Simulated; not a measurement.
Runs of the program on VSe2. Symmetry: P-3m1, No. 164, trigonal system. The conventional cell has a = 3.355 Å, b = 3.355 Å, c = 6.134 Å, α = 90.00°, β = 90.00°, γ = 120.00°. Se (site symmetry 3m) is surrounded by 3 V at 2.47 Å. Around V (site symmetry -3m) lie 6 Se at 2.47 Å.

```tsv
task	level	spin	cell	k mesh	points for each segment of the path	gap on the mesh (eV)	pressure (GPa)	moment (μB)	relaxed volume (Å³/atom)	largest force (eV/Å)
band structure	RPBE	collinear, ferromagnetic start	as given	9 × 9 × 5	14	none	(a)	0.73	-	0.46
relaxation of cell and atoms	PBEsol+D4	collinear, ferromagnetic start	relaxed	9 × 9 × 5	-	-	0.0	0.00	18.11	-
relaxation of cell and atoms	PBEsol+D3(BJ)	collinear, ferromagnetic start	relaxed	9 × 9 × 5	-	-	0.0	0.00	17.40	-
relaxation of cell and atoms	PBE+D4	collinear, ferromagnetic start	relaxed	9 × 9 × 5	-	-	0.0	0.59	19.24	-
band structure	PBEsol	non-collinear, ferromagnetic start, SOC	as given	7 × 7 × 4	14	none	(b)	0.60	-	0.14
```

Alike in all rows: potentials or basis built-in PAW; cutoff (eV) 420; smearing fermi-dirac 0.05 eV.

Fill in the values left out.

(a) 5.6; (b) -1.7.

Caveats: the PAW data sets come from PBE, with cores solved anew for the run's functional, which leaves a small shift of forces and pressure (some runs); the plane-wave basis is chosen anew once the cell has moved, so the energies of steps on either side of that aren't comparable (some runs); this functional lacks dispersion, which binds the layers, so the pressure and a relaxed spacing across them are unreliable (some runs); the starting moments weren't kept (some runs); the volume moved by -13 % from the deposited cell, more than functionals usually miss (some runs); the thresholds are loose for stress (some runs).

A k mesh can miss the band edges, and rows without SOC leave out spin-orbit coupling on Se.

A gap of «none» marks a metal or a gap under the smearing width.

Wall time of the runs with 3 atoms in the input: RPBE band structure, 10 s; PBE+D4 cell relaxation, 25 s; PBEsol+D4 cell relaxation, 32 s; PBEsol+D3(BJ) cell relaxation, 32 s; PBEsol band structure with spin-orbit coupling, 77 s. They ran on 2 threads of Intel Xeon Platinum 8488C (Sapphire Rapids). Launch command: `dft run input.yaml --threads 2 --pin off --max-ram 5632MiB --backend cpu --events-out ev --progress --plain --runs-dir out`. This isn't a like-for-like benchmark. The hosts were shared, so the times are rough. The program was a development build.
